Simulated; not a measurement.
A relaxation computed with an electronic-structure code, from input to last step.

```yaml
crystal:
  lattice:
    - [-4.0530809046, 4.0530809046, 4.0530809046]
    - [4.0530809046, -4.0530809046, 4.0530809046]
    - [4.0530809046, 4.0530809046, -4.0530809046]
  atoms:
    - { symbol: Sc, position: [0.0, 0.0, 0.0] }
    - { symbol: Ti, position: [0.5, 0.5, 0.0] }
    - { symbol: Sc, position: [0.5, 0.0, 0.5] }
    - { symbol: Sc, position: [0.0, 0.5, 0.5] }
    - { symbol: Al, position: [0.25, 0.25, 0.5] }
    - { symbol: Al, position: [0.75, 0.75, 0.5] }
    - { symbol: Al, position: [0.75, 0.25, 0.0] }
    - { symbol: Al, position: [0.25, 0.75, 0.0] }
    - { symbol: Al, position: [0.25, 0.5, 0.25] }
    - { symbol: Al, position: [0.75, 0.0, 0.25] }
    - { symbol: Al, position: [0.75, 0.5, 0.75] }
    - { symbol: Al, position: [0.25, 0.0, 0.75] }
    - { symbol: Al, position: [0.5, 0.25, 0.25] }
    - { symbol: Al, position: [0.0, 0.75, 0.25] }
    - { symbol: Al, position: [0.0, 0.25, 0.75] }
    - { symbol: Al, position: [0.5, 0.75, 0.75] }
basis:
  ecutwfc: 500
kpoints:
  mp_grid: { grid: [6, 6, 6] }
hamiltonian:
  xc: r2scan
scf:
  occupations: { method: gaussian, width: 0.1 }
output:
  forces: true
  stress: true
  eigenvalues: true
relax:
  adjacent_minimum: "off"
  f_tol: 0.015
  max_steps: 60
  cell: { stress_tol: 0.15 }
```

```bash
dft run input.yaml --threads 2 --pin off --max-ram 5120MiB --backend cpu --events-out ev --progress --plain --runs-dir out
```

These are results of an electronic-structure code, DFT r2SCAN, scalar-relativistic, plane waves, PAW, not measurements.

Of 4 frames 3 are shown, positions in Å and forces in eV/Å; the SCF threshold varies from step to step. Steps run on the plane waves of an earlier cell, with a Pulay correction in the pressure. The basis is chosen afresh for the last frame, the zero of the energies, and at times for earlier ones too; energy and pressure step there, also at an unchanged geometry.

```xyz
16
Lattice="-4.0531 4.0531 4.0531 4.0531 -4.0531 4.0531 4.0531 4.0531 -4.0531" Properties=species:S:1:pos:R:3:forces:R:3 pbc="T T T" step=1 free_energy_over_end_meV_per_atom=2.86 pressure_GPa=-0.20
Sc    0.0000    0.0000    0.0000    0.0000    0.0000    0.0000
Ti    0.0000    0.0000    4.0531    0.0000    0.0000    0.0000
Sc    0.0000    4.0531    0.0000    0.0000    0.0000    0.0000
Sc    4.0531    0.0000    0.0000    0.0000    0.0000    0.0000
Al    2.0265    2.0265    0.0000    0.2009    0.2009    0.0000
Al    2.0265    2.0265    4.0531   -0.2009   -0.2009    0.0000
Al   -2.0265    2.0265    4.0531    0.2009   -0.2009    0.0000
Al    2.0265   -2.0265    4.0531   -0.2009    0.2009    0.0000
Al    2.0265    0.0000    2.0265   -0.2009    0.0000    0.2009
Al   -2.0265    4.0531    2.0265   -0.2009    0.0000   -0.2009
Al    2.0265    4.0531    2.0265    0.2009    0.0000   -0.2009
Al    2.0265    4.0531   -2.0265    0.2009    0.0000    0.2009
Al    0.0000    2.0265    2.0265    0.0000   -0.2009    0.2009
Al    4.0531   -2.0265    2.0265    0.0000   -0.2009   -0.2009
Al    4.0531    2.0265   -2.0265    0.0000    0.2009    0.2009
Al    4.0531    2.0265    2.0265    0.0000    0.2009   -0.2009
16
Lattice="-4.0480 4.0480 4.0480 4.0480 -4.0480 4.0480 4.0480 4.0480 -4.0480" Properties=species:S:1:pos:R:3:forces:R:3 pbc="T T T" step=2 free_energy_over_end_meV_per_atom=2.05 pressure_GPa=0.31
Sc    0.0000    0.0000    0.0000    0.0000    0.0000    0.0000
Ti    0.0000    0.0000    4.0480    0.0000    0.0000    0.0000
Sc    0.0000    4.0480    0.0000    0.0000    0.0000    0.0000
Sc    4.0480    0.0000    0.0000    0.0000    0.0000    0.0000
Al    2.0584    2.0584    0.0000   -0.1733   -0.1733    0.0000
Al    1.9896    1.9896    4.0480    0.1733    0.1733    0.0000
Al   -1.9896    1.9896    4.0480   -0.1733    0.1733    0.0000
Al    1.9896   -1.9896    4.0480    0.1733   -0.1733    0.0000
Al    1.9896    0.0000    2.0584    0.1733    0.0000   -0.1733
Al   -2.0584    4.0480    1.9896    0.1733    0.0000    0.1733
Al    2.0584    4.0480    1.9896   -0.1733    0.0000    0.1733
Al    2.0584    4.0480   -1.9896   -0.1733    0.0000   -0.1733
Al    0.0000    1.9896    2.0584    0.0000    0.1733   -0.1733
Al    4.0480   -2.0584    1.9896    0.0000    0.1733    0.1733
Al    4.0480    2.0584   -1.9896    0.0000   -0.1733   -0.1733
Al    4.0480    2.0584    1.9896    0.0000   -0.1733    0.1733
16
Lattice="-4.0500 4.0500 4.0500 4.0500 -4.0500 4.0500 4.0500 4.0500 -4.0500" Properties=species:S:1:pos:R:3:forces:R:3 pbc="T T T" step=4 free_energy_over_end_meV_per_atom=0.00 pressure_GPa=0.04
Sc    0.0000    0.0000    0.0000    0.0000    0.0000    0.0000
Ti    0.0000    0.0000    4.0500    0.0000    0.0000    0.0000
Sc    0.0000    4.0500    0.0000    0.0000    0.0000    0.0000
Sc    4.0500    0.0000    0.0000    0.0000    0.0000    0.0000
Al    2.0440    2.0440    0.0000   -0.0037   -0.0037    0.0000
Al    2.0060    2.0060    4.0500    0.0037    0.0037    0.0000
Al   -2.0060    2.0060    4.0500   -0.0037    0.0037    0.0000
Al    2.0060   -2.0060    4.0500    0.0037   -0.0037    0.0000
Al    2.0060    0.0000    2.0440    0.0037    0.0000   -0.0037
Al   -2.0440    4.0500    2.0060    0.0037    0.0000    0.0037
Al    2.0440    4.0500    2.0060   -0.0037    0.0000    0.0037
Al    2.0440    4.0500   -2.0060   -0.0037    0.0000   -0.0037
Al    0.0000    2.0060    2.0440    0.0000    0.0037   -0.0037
Al    4.0500   -2.0440    2.0060    0.0000    0.0037    0.0037
Al    4.0500    2.0440   -2.0060    0.0000   -0.0037   -0.0037
Al    4.0500    2.0440    2.0060    0.0000   -0.0037    0.0037
```

The run took 2.8 min on 2 threads of Intel(R) Xeon(R) Processor @ 2.50GHz (Skylake/Cascade Lake), with other jobs on the host, peak memory 1.4 GiB.